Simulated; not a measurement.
**SrC$_{2}$: eigenvalues along the path**

```
CELL_PARAMETERS angstrom
-2.05715 2.05715 3.38300
2.05715 -2.05715 3.38300
2.05715 2.05715 -3.38300
ATOMIC_POSITIONS crystal
Sr 0.00000 0.00000 0.00000
C 0.41200 0.41200 0.00000
C 0.58800 0.58800 0.00000
```

Atom numbers follow the list: Sr1, C2, C3.

The cell comes from COD entry 1522125, which wasn't checked; take it as a given geometry.

Level of theory: DFT, PBEsol, all-electron LAPW, scalar-relativistic.

Sampling and basis: a Γ-centred 14×14×14 k mesh, Fermi–Dirac smearing of 0.03 eV, basis error target 0.5 meV/atom, no spin polarisation.

Path points, in fractions of the reciprocal vectors: Γ (0.000, 0.000, 0.000), X (0.000, 0.000, 0.500), P (0.250, 0.250, 0.250), N (0.000, 0.500, 0.000), M (0.500, 0.500, -0.500), S (0.342, 0.658, -0.342), S0 (-0.342, 0.342, 0.342). Levels in eV from the valence-band top; bands 13 to 22, counted from the lowest band of the run. The gap is 1.80 eV, indirect from the line Γ–M (0.5, 0.5, -0.5) to X (0, 0, 0.5).

```
# k(1/Å) point b13 b14 b15 b16 b17 b18 b19 b20 b21 b22
0.000 Γ -15.12 -15.12 -15.01 -12.63 -2.16 -1.99 -1.09 -1.09 3.76 3.76
0.077 - -15.13 -15.12 -15.01 -12.62 -2.17 -2.00 -1.11 -1.10 3.72 3.81
0.154 - -15.15 -15.13 -15.01 -12.58 -2.20 -2.03 -1.15 -1.12 3.61 3.96
0.231 - -15.19 -15.14 -15.01 -12.53 -2.26 -2.08 -1.20 -1.15 3.45 4.20
0.309 - -15.23 -15.15 -15.02 -12.47 -2.33 -2.13 -1.22 -1.19 3.24 4.52
0.386 - -15.27 -15.16 -15.02 -12.42 -2.41 -2.19 -1.23 -1.21 3.02 4.91
0.463 - -15.31 -15.18 -15.03 -12.37 -2.47 -2.25 -1.27 -1.18 2.80 5.36
0.540 - -15.33 -15.19 -15.04 -12.35 -2.50 -2.30 -1.31 -1.12 2.59 5.86
0.617 - -15.35 -15.21 -15.04 -12.35 -2.48 -2.34 -1.34 -1.05 2.39 6.36
0.694 - -15.36 -15.23 -15.05 -12.36 -2.43 -2.38 -1.36 -0.97 2.22 6.77
0.771 - -15.37 -15.24 -15.06 -12.39 -2.40 -2.34 -1.37 -0.90 2.07 6.84
0.848 - -15.36 -15.25 -15.06 -12.42 -2.42 -2.23 -1.38 -0.84 1.96 6.70
0.926 - -15.36 -15.26 -15.07 -12.46 -2.43 -2.13 -1.39 -0.79 1.87 6.55
1.003 - -15.35 -15.27 -15.07 -12.48 -2.43 -2.06 -1.39 -0.76 1.82 6.46
1.080 X -15.35 -15.27 -15.07 -12.49 -2.44 -2.04 -1.39 -0.75 1.80 6.42
1.113 - -15.35 -15.27 -15.07 -12.49 -2.44 -2.04 -1.39 -0.74 1.82 6.39
1.146 - -15.35 -15.27 -15.07 -12.49 -2.47 -2.03 -1.41 -0.71 1.85 6.28
1.179 - -15.35 -15.27 -15.07 -12.48 -2.50 -2.03 -1.42 -0.67 1.90 6.12
1.213 - -15.35 -15.27 -15.07 -12.48 -2.55 -2.02 -1.45 -0.61 1.98 5.92
1.246 - -15.34 -15.27 -15.07 -12.48 -2.60 -2.01 -1.48 -0.54 2.07 5.70
1.279 - -15.34 -15.28 -15.08 -12.47 -2.65 -2.00 -1.51 -0.47 2.18 5.47
1.312 - -15.34 -15.28 -15.08 -12.47 -2.70 -1.98 -1.54 -0.40 2.31 5.23
1.345 - -15.33 -15.28 -15.08 -12.47 -2.75 -1.96 -1.58 -0.33 2.45 4.98
1.378 - -15.33 -15.29 -15.08 -12.46 -2.80 -1.94 -1.62 -0.26 2.61 4.74
1.412 - -15.33 -15.29 -15.08 -12.46 -2.84 -1.92 -1.66 -0.21 2.78 4.50
1.445 - -15.32 -15.30 -15.08 -12.46 -2.87 -1.90 -1.70 -0.16 2.96 4.26
1.478 - -15.32 -15.30 -15.08 -12.45 -2.89 -1.87 -1.74 -0.13 3.16 4.02
1.511 - -15.31 -15.30 -15.08 -12.45 -2.91 -1.84 -1.77 -0.11 3.36 3.80
1.544 P -15.31 -15.31 -15.08 -12.45 -2.91 -1.81 -1.81 -0.10 3.57 3.57
1.599 - -15.31 -15.31 -15.08 -12.45 -2.92 -1.81 -1.81 -0.11 3.59 3.59
1.653 - -15.32 -15.30 -15.08 -12.43 -2.94 -1.82 -1.81 -0.11 3.63 3.64
1.708 - -15.34 -15.29 -15.08 -12.41 -2.98 -1.85 -1.81 -0.13 3.69 3.73
1.762 - -15.36 -15.27 -15.08 -12.39 -3.03 -1.88 -1.81 -0.14 3.78 3.84
1.817 - -15.38 -15.25 -15.07 -12.35 -3.09 -1.91 -1.81 -0.16 3.89 3.99
1.871 - -15.41 -15.23 -15.07 -12.32 -3.16 -1.96 -1.82 -0.18 4.02 4.17
1.926 - -15.43 -15.21 -15.07 -12.28 -3.22 -2.00 -1.82 -0.20 4.17 4.38
1.981 - -15.46 -15.19 -15.07 -12.24 -3.29 -2.05 -1.82 -0.22 4.34 4.62
2.035 - -15.48 -15.17 -15.07 -12.21 -3.35 -2.09 -1.83 -0.24 4.51 4.88
2.090 - -15.50 -15.15 -15.06 -12.17 -3.40 -2.13 -1.83 -0.26 4.69 5.16
2.144 - -15.52 -15.13 -15.06 -12.15 -3.45 -2.16 -1.83 -0.27 4.86 5.45
2.199 - -15.53 -15.12 -15.06 -12.13 -3.48 -2.19 -1.83 -0.28 5.01 5.76
2.253 - -15.54 -15.11 -15.06 -12.12 -3.50 -2.20 -1.83 -0.29 5.11 6.07
2.308 N -15.54 -15.11 -15.06 -12.11 -3.51 -2.21 -1.83 -0.29 5.15 6.31
2.372 - -15.53 -15.11 -15.06 -12.12 -3.50 -2.20 -1.83 -0.31 5.09 6.27
2.435 - -15.52 -15.11 -15.06 -12.14 -3.47 -2.17 -1.80 -0.34 4.93 5.99
2.499 - -15.50 -15.11 -15.06 -12.16 -3.42 -2.13 -1.76 -0.40 4.74 5.68
2.563 - -15.47 -15.11 -15.05 -12.20 -3.35 -2.07 -1.71 -0.48 4.55 5.38
2.627 - -15.43 -15.11 -15.05 -12.25 -3.27 -2.00 -1.65 -0.57 4.38 5.09
2.691 - -15.39 -15.12 -15.04 -12.30 -3.17 -1.92 -1.57 -0.68 4.22 4.83
2.755 - -15.34 -15.12 -15.04 -12.36 -3.05 -1.84 -1.49 -0.79 4.09 4.59
2.818 - -15.30 -15.12 -15.03 -12.42 -2.93 -1.76 -1.41 -0.90 3.99 4.38
2.882 - -15.25 -15.12 -15.03 -12.47 -2.80 -1.70 -1.33 -1.00 3.91 4.19
2.946 - -15.21 -15.12 -15.02 -12.52 -2.66 -1.68 -1.25 -1.08 3.85 4.04
3.010 - -15.17 -15.12 -15.01 -12.57 -2.52 -1.72 -1.18 -1.11 3.81 3.92
3.074 - -15.14 -15.12 -15.01 -12.60 -2.38 -1.80 -1.13 -1.11 3.78 3.83
3.138 - -15.13 -15.12 -15.01 -12.63 -2.24 -1.91 -1.10 -1.10 3.77 3.78
3.201 Γ -15.12 -15.12 -15.01 -12.63 -2.16 -1.99 -1.09 -1.09 3.76 3.76
3.268 - -15.12 -15.12 -15.01 -12.63 -2.36 -1.77 -1.10 -1.10 3.80 3.80
3.334 - -15.12 -15.12 -15.02 -12.62 -2.61 -1.48 -1.11 -1.11 3.90 3.90
3.400 - -15.13 -15.13 -15.04 -12.60 -2.84 -1.19 -1.14 -1.14 4.06 4.06
3.467 - -15.13 -15.13 -15.06 -12.58 -3.03 -1.18 -1.18 -0.91 4.26 4.29
3.533 - -15.14 -15.14 -15.08 -12.56 -3.18 -1.22 -1.22 -0.66 4.12 4.57
3.599 - -15.14 -15.14 -15.11 -12.55 -3.30 -1.26 -1.26 -0.45 3.97 4.89
3.666 - -15.15 -15.15 -15.13 -12.53 -3.38 -1.29 -1.29 -0.27 3.84 5.25
3.732 - -15.15 -15.15 -15.15 -12.52 -3.42 -1.33 -1.33 -0.14 3.71 5.64
3.798 - -15.17 -15.16 -15.16 -12.51 -3.43 -1.35 -1.35 -0.06 3.59 5.96
3.865 - -15.19 -15.16 -15.16 -12.51 -3.42 -1.38 -1.38 -0.01 3.49 5.97
3.931 - -15.20 -15.17 -15.17 -12.51 -3.40 -1.39 -1.39 0.00 3.41 5.96
3.997 - -15.21 -15.17 -15.17 -12.51 -3.37 -1.41 -1.41 0.00 3.36 5.96
4.064 - -15.22 -15.17 -15.17 -12.51 -3.35 -1.41 -1.41 -0.01 3.32 5.95
4.130 M -15.22 -15.17 -15.17 -12.51 -3.34 -1.42 -1.42 -0.02 3.31 5.95
4.164 - -15.22 -15.17 -15.17 -12.51 -3.34 -1.42 -1.42 -0.02 3.32 5.96
4.199 - -15.22 -15.18 -15.17 -12.50 -3.33 -1.45 -1.43 -0.02 3.35 6.00
4.233 - -15.22 -15.19 -15.17 -12.49 -3.33 -1.48 -1.44 -0.03 3.40 6.05
4.268 - -15.21 -15.20 -15.17 -12.48 -3.32 -1.53 -1.46 -0.04 3.47 6.13
4.302 - -15.22 -15.21 -15.17 -12.46 -3.31 -1.59 -1.48 -0.05 3.56 6.23
4.336 - -15.24 -15.21 -15.16 -12.44 -3.30 -1.66 -1.50 -0.06 3.67 6.34
4.371 - -15.26 -15.20 -15.16 -12.42 -3.28 -1.74 -1.53 -0.08 3.79 6.47
4.405 - -15.28 -15.20 -15.16 -12.39 -3.27 -1.82 -1.55 -0.10 3.93 6.62
4.439 - -15.30 -15.19 -15.15 -12.37 -3.25 -1.90 -1.58 -0.12 4.08 6.62
4.474 - -15.33 -15.18 -15.15 -12.34 -3.23 -1.99 -1.62 -0.15 4.25 6.43
4.508 - -15.35 -15.18 -15.15 -12.31 -3.20 -2.07 -1.65 -0.18 4.43 6.24
4.543 - -15.37 -15.17 -15.14 -12.29 -3.18 -2.15 -1.68 -0.22 4.61 6.06
4.577 - -15.40 -15.16 -15.14 -12.26 -3.15 -2.24 -1.70 -0.25 4.81 5.87
4.611 S -15.42 -15.16 -15.14 -12.24 -3.12 -2.31 -1.73 -0.29 5.01 5.70
4.689 - -15.44 -15.14 -15.13 -12.21 -3.11 -2.37 -1.76 -0.33 5.25 5.52
4.767 - -15.47 -15.13 -15.13 -12.18 -3.16 -2.38 -1.78 -0.34 5.32 5.58
4.844 - -15.49 -15.12 -15.11 -12.16 -3.25 -2.34 -1.80 -0.34 5.23 5.83
4.922 - -15.51 -15.12 -15.09 -12.14 -3.35 -2.29 -1.81 -0.33 5.18 6.06
4.999 - -15.53 -15.11 -15.08 -12.13 -3.44 -2.25 -1.82 -0.31 5.16 6.22
5.077 - -15.53 -15.11 -15.07 -12.12 -3.49 -2.22 -1.83 -0.30 5.15 6.30
5.155 - -15.54 -15.11 -15.06 -12.11 -3.51 -2.21 -1.83 -0.29 5.15 6.31
5.232 - -15.53 -15.11 -15.07 -12.12 -3.49 -2.22 -1.83 -0.30 5.15 6.30
5.310 - -15.53 -15.11 -15.08 -12.13 -3.44 -2.25 -1.82 -0.31 5.16 6.22
5.388 - -15.51 -15.12 -15.09 -12.14 -3.35 -2.29 -1.81 -0.33 5.18 6.06
5.465 - -15.49 -15.12 -15.11 -12.16 -3.25 -2.34 -1.80 -0.34 5.23 5.83
5.543 - -15.47 -15.13 -15.13 -12.18 -3.16 -2.38 -1.78 -0.34 5.32 5.58
5.621 - -15.44 -15.14 -15.13 -12.21 -3.11 -2.37 -1.76 -0.33 5.25 5.52
5.698 S0 -15.42 -15.16 -15.14 -12.24 -3.12 -2.31 -1.73 -0.29 5.01 5.70
5.773 - -15.46 -15.14 -15.13 -12.19 -3.04 -2.46 -1.78 -0.38 5.33 5.47
5.848 - -15.49 -15.12 -15.12 -12.16 -2.96 -2.57 -1.81 -0.48 4.99 5.92
5.922 - -15.50 -15.12 -15.10 -12.14 -2.87 -2.65 -1.82 -0.59 4.69 5.73
5.997 - -15.51 -15.11 -15.09 -12.14 -2.76 -2.69 -1.81 -0.70 4.42 5.41
6.072 - -15.49 -15.11 -15.07 -12.17 -2.69 -2.66 -1.77 -0.80 4.20 5.11
6.146 - -15.47 -15.11 -15.06 -12.20 -2.66 -2.55 -1.71 -0.90 4.02 4.84
6.221 - -15.43 -15.11 -15.04 -12.26 -2.59 -2.44 -1.63 -0.99 3.88 4.59
6.296 - -15.38 -15.11 -15.03 -12.32 -2.51 -2.33 -1.54 -1.06 3.79 4.37
6.371 - -15.32 -15.11 -15.02 -12.39 -2.41 -2.23 -1.43 -1.11 3.74 4.19
6.445 - -15.26 -15.11 -15.02 -12.47 -2.32 -2.15 -1.33 -1.13 3.72 4.04
6.520 - -15.21 -15.12 -15.01 -12.53 -2.25 -2.08 -1.24 -1.13 3.72 3.92
6.595 - -15.16 -15.12 -15.01 -12.59 -2.20 -2.03 -1.16 -1.12 3.74 3.83
6.669 - -15.13 -15.12 -15.01 -12.62 -2.17 -2.00 -1.11 -1.10 3.76 3.78
6.744 Γ -15.12 -15.12 -15.01 -12.63 -2.16 -1.99 -1.09 -1.09 3.76 3.76
```

Time and hardware: the run behind this (3 atoms in its input) took 7.6 min of wall time on one thread of Arm Neoverse V2, with a peak memory of 3.2 GiB. Command: `dft run input.yaml --threads 1 --pin off --max-ram 4096MiB --backend cpu --events-out ev --progress --plain --runs-dir out`. The host was shared with other jobs. The program was a development build.
